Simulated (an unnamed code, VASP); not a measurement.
## SiRu: VASP beside the unnamed code

File INCAR:

```
SYSTEM = SiRu
PREC = Accurate
ENCUT = 520
EDIFF = 1E-7
ISMEAR = 0
SIGMA = 0.1
LREAL = .False.
LASPH = .True.
NELM = 100
ALGO = Fast
ISIF = 2
LWAVE = .False.
LCHARG = .False.
GGA = PS
NBANDS = 16
```

KPOINTS

```
Automatic mesh
0
Gamma
  12 12 12
  0 0 0
```

File POSCAR:

```
SiRu
1.0
    2.9161240700      0.0000000000      0.0000000000
    0.0000000000      2.9161240700      0.0000000000
    0.0000000000      0.0000000000      2.9161240700
Si Ru
1 1
Direct
    0.5000000000      0.5000000000      0.5000000000
   -0.1164388043      0.0387157738      0.0384688708
```

Input for the unnamed code:

```yaml
crystal:
  lattice:
    - [2.91612407, 0.0, 0.0]
    - [0.0, 2.91612407, 0.0]
    - [0.0, 0.0, 2.91612407]
  atoms:
    - { symbol: Si, position: [0.5, 0.5, 0.5] }
    - { symbol: Ru, position: [-0.1164388043, 0.0387157738, 0.0384688708] }
basis:
  ecutwfc: 420
kpoints:
  mp_grid: { grid: [12, 12, 12] }
hamiltonian:
  xc: pbesol
scf:
  occupations: { method: gaussian, width: 0.1 }
output:
  forces: true
  stress: true
  eigenvalues: true
```

Change from the starting cell: one atom moved.

Alike in both runs: task single point; functional PBEsol; k mesh 12 × 12 × 12; occupations gaussian, width 0.1 eV; no spin polarisation.

|  | VASP | unnamed code |
| --- | --- | --- |
| version | VASP 6.6.1 | unnamed code |
| potentials or method | VASP PAW PBE potentials, release 64 (Si, Ru_pv) | scalar-relativistic, plane waves, PAW |
| plane-wave cutoff (eV) | 520 | 420 |
| valence electrons in the cell | 18 | 20 |

VASP gave:

| Quantity | Value |
| --- | --- |
| gap on the k mesh at the Fermi level (eV) | none |
| pressure (GPa) | 12.3 |
| largest component of the traceless stress (GPa) | 9.77 |
| rms of the force components (eV/Å) | 1.628 |

Task: Estimate the unnamed code's values.

Result: gap on the k mesh at the Fermi level (eV): none; pressure (GPa): 11.9; largest component of the traceless stress (GPa): 9.60; rms of the force components (eV/Å): 1.593.

Atom by atom the forces differ by 0.035 eV/Å (rms over components). A gap of «none» marks a metal or a gap that the smearing closes. The two sets of potentials don't hold the same shells in valence.

Caveats: the PAW data sets were made with another functional, which shifts forces and pressure a little (VASP).

How long it took:

|  | VASP | unnamed code |
| --- | --- | --- |
| wall time | not given | 61 s |
| run on | 1 core | 1 thread |
| processor | Intel Xeon 6975P-C (Granite Rapids) | not recorded |
| launch command | `mpirun -np 1 vasp_std > vasp.out` | `dft run input.yaml --threads 1 --pin off --max-ram 1331MiB --backend cpu --events-out ev --progress --plain --runs-dir out` |

Each run was timed once on a shared host, so it is rough. A run may also have computed things that aren't shown. The unnamed code was a development build. These times show the scale of the cost.
